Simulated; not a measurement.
The system is YbSe.

```
CELL_PARAMETERS angstrom
0.00000 2.93350 2.93350
2.93350 0.00000 2.93350
2.93350 2.93350 0.00000
ATOMIC_POSITIONS crystal
Yb 0.00000 0.00000 0.00000
Se 0.50000 0.50000 0.50000
```

Base run:

```yaml
Program: an electronic-structure code
Functional: PBEsol
Potentials_or_basis: all-electron LAPW, non-relativistic
Cutoff: 220 eV
Density_cutoff: 879 eV
Basis_error_allowed: 0.001 eV/atom
k_mesh: 8 × 8 × 8
Occupations: fermi-dirac, width 0.05 eV
Spin: collinear spin, ferromagnetic start
Starting_moments: "[1.0, 0.0] μB"
```

Its results: pressure 4.6 GPa; net moment 0.00 μB per cell.

After a change of settings the same cell gave: pressure -3.5 GPa; net moment 0.00 μB per cell. Which change was it?
A. functional from PBEsol to LDA; potentials or basis from all-electron LAPW, non-relativistic to all-electron LAPW, scalar-relativistic
B. potentials or basis from all-electron LAPW, non-relativistic to all-electron LAPW, scalar-relativistic; hubbard terms from none to Yb f U = 8 eV
C. potentials or basis from all-electron LAPW, non-relativistic to all-electron PAW datasets made for the crystal
D. functional from PBEsol to r2SCAN; potentials or basis from all-electron LAPW, non-relativistic to all-electron LAPW, scalar-relativistic

C.

Caveats: an open f shell can end in a state above the lowest; relativity is left out, which matters for the heavier elements (some runs).

Not every run made on this cell is shown here.

Cost: 10 timed runs behind this (inputs of 2 atoms) needed 26 s to 3 min of wall time each (median 46 s), on 2 threads of various AMD EPYC, Arm Neoverse and Intel Xeon processors. Of these: PBEsol band structure (4 runs), 26 to 39 s each; LDA band structure, 38 s; r2SCAN band structure, 53 s. Each time covers all that its run computed. The hosts were shared, and the program was a development build.
